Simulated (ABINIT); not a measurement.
Input of an ABINIT 10.8.3 (patched build) run:

run.abi

```
# Pseudopotentials
pp_dirpath "./"
pseudos "73_Ta_13_2.2_2.6_pbe_n_v1.0.psp8, 06_C_4_1.2_1.2_pbe_n_v1.0.psp8"

# Structure
acell 3*1.0 Angstrom
rprim
     0.0000000000     2.2230000000     2.2230000000
     2.2230000000     0.0000000000     2.2230000000
     2.2230000000     2.2230000000     0.0000000000
ntypat 2
znucl 73 6
natom 2
typat 1 2
xcart
     0.0000000000     0.0000000000     0.0000000000
     2.2230000000     2.2230000000     2.2230000000 Angstrom

# Plane-wave basis
ecut 816.341587 eV

# k points
kptopt 1
ngkpt 6 6 6
nshiftk 1
shiftk 0.0 0.0 0.0

# Exchange and correlation
ixc -428
fockdownsampling 2 2 2
hyb_mixing_sr 0.05

# Bands and occupations
nband 13
occopt 3
tsmear 0.00183747

# SCF cycle
nstep 60
toldfe 1.0e-7

# Output
iomode 3
prtwf 0
prtden 0
prteig 0
prtebands 0
enunit 2
```

Potentials or basis: SPMS NC PBE v1.0.

Command:

```console
$ mpirun --bind-to none -np 4 abinit run.abi > log 2>&1
```

What does it give for the band gap on the k mesh?

None (metal or under the smearing width).

Caveat: the k mesh is coarse (spacing up to 0.41 Å⁻¹), so the values aren't converged, least of all with exact exchange; exact exchange is summed on a coarse mesh, which widens gaps by tenths of an eV; Libxc's HSE differs a little from that of other programs. Spin-orbit coupling is left out, which matters for the levels of Ta.

Cost: a run of the HSE06 single point behind this (2 atoms in its input) took 1.8 min of wall time on 4 MPI ranks of Arm Neoverse V2. The host was shared with other jobs, which can slow a run.
